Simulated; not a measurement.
The system is NbRh.

```
Rh Nb
1.0
     4.55510    0.00000    0.00000
     0.00000    2.81300    0.00000
     0.00000    0.00000    4.80800
Rh Nb
2 2
Direct
  0.75000 0.50000 0.32800
  0.25000 0.50000 0.67200
  0.75000 0.00000 0.81800
  0.25000 0.00000 0.18200
```

The cell isn't the ideal one: strained by +1 %.

| Quantity | Value |
| --- | --- |
| Program | unnamed code |
| Task | relaxation of the atoms |
| Functional | PBE |
| Potentials or basis | built-in PAW |
| Cutoff | 420 eV (not typed: the program's choice for these potentials) |
| k mesh | 5 × 7 × 5 |
| Occupations | fermi-dirac, width 0.05 eV |
| Spin | no spin polarisation |

At the start: volume 15.40 Å³/atom.

**Question.** Where does the relaxation end?

**Answer.** Over 3 steps the energy falls by 20.4 meV/atom; space group Pmma (No. 51, to 0.05 Å).

The path:
```
step  energy change (eV)  largest force (eV/Å)
   1              0.0000                0.7171
   2             -0.0817                0.0141
   3             -0.0817                0.0019
```

Final structure:
```
Rh Nb
1.0
     4.55510    0.00000    0.00000
     0.00000    2.81300    0.00000
     0.00000    0.00000    4.80800
Rh Nb
2 2
Direct
  0.75000 0.50000 0.31173
  0.25000 0.50000 0.68827
  0.75000 0.00000 0.80347
  0.25000 0.00000 0.19653
```

Caveat: the thresholds are loose for stress.

Run time: the PBE relaxation behind this (4 atoms in its input) took 7 s on 2 threads of Arm Neoverse V2, with a peak memory of 0.39 GiB. Command: `dft run input.yaml --threads 2 --pin off --max-ram 5632MiB --backend cpu --events-out ev --progress --plain --runs-dir out`. The host was shared, and the program was a development build.
